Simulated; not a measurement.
Runs of the program on LuNi2B2C. The structure is tetragonal, space group I4/mmm (No. 139). The conventional cell has a = 3.466 Å, b = 3.466 Å, c = 10.546 Å, α = 90.00°, β = 90.00°, γ = 90.00°. Around Lu (site symmetry 4/mmm) lie 4 C at 2.45 Å. Around Ni (site symmetry -4m2) lie 4 B at 2.08 Å. C (site symmetry 4/mmm) has 2 B at 1.49 Å as nearest neighbours. Around B (site symmetry 4mm) lie 1 C at 1.49 Å. The cell is a database's computed one.

```csv
spin,fixed moment (μB),pressure (GPa),moment (μB),largest force (eV/Å)
"collinear, ferromagnetic start",3.0,5.3,3.00,0.88
"collinear, ferromagnetic start",1.5,2.3,1.50,0.18
"collinear, ferromagnetic start",2.5,4.2,2.50,0.68
"collinear, ferromagnetic start",2.0,3.2,2.00,(c)
"collinear, program default start",0.0,(b),0.00,(a)
"collinear, ferromagnetic start",1.0,1.5,1.00,0.02
"collinear, ferromagnetic start",0.5,0.9,0.50,0.10
"collinear, ferromagnetic start",4.0,9.2,4.00,0.87
```

Alike in all rows: task single point; level PBE; potentials or basis built-in PAW; cell as given; k mesh 9 × 9 × 9; cutoff (eV) 420; smearing fermi-dirac 0.05 eV.

Task: Estimate the missing entries.

Result: (a) 0.09; (b) 0.8; (c) 0.45.

Caveats: the total moment is fixed, so each spin has its own Fermi level; the thresholds are loose for stress.

Run times: 7 timed runs behind this (PBE single point; inputs of 6 atoms) took 11 to 28 s of wall time each (median 21 s), on 2 threads of Arm Neoverse V2. Launch command: `dft run input.yaml --threads 2 --pin off --max-ram 5632MiB --backend cpu --events-out ev --progress --plain --runs-dir out`. The hosts were shared, so the times are rough. The program was a development build.
